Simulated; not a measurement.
Take a crystal in which Ca has been replaced by Mg on all its sites, with the cell rescaled by a rough guess (in some cases also distorted within its space group) and nothing relaxed:

```
Mg Se
1.0
     0.00000    3.08725    3.08725
     3.08725    0.00000    3.08725
     3.08725    3.08725    0.00000
Mg Se
1 1
Cartesian
  0.0000 0.0000 0.0000
  4.6309 4.6309 4.6309
```

Computed with DFT PBE, scalar-relativistic, plane waves, PAW.

Settings: cutoff 420 eV, Γ-centred mesh 8×8×8 on the computed 2-atom cell, Gaussian smearing of 0.02 eV; no spin polarisation.

Q: Will this cell want to expand or contract, and how hard?

A: The pressure is -3.3 GPa (positive in compression), so the cell would contract.

Q: Is it a metal on this mesh?

A: No: the gap is 2.18 eV, the least direct gap 2.18 eV.

Q: What is its energy against the elements in their standard states?

A: -1.228 eV/atom at this unrelaxed geometry, with the elements in the same functional.

This zinc-blende form isn't the usual stable structure of the compound.

Cost: 3 timed runs behind this (inputs of 2 to 3 atoms) needed 5.3 to 9.8 s of wall time each, on one thread (processor not recorded). Among them: PBE single point, 6 s. The program was a development build.
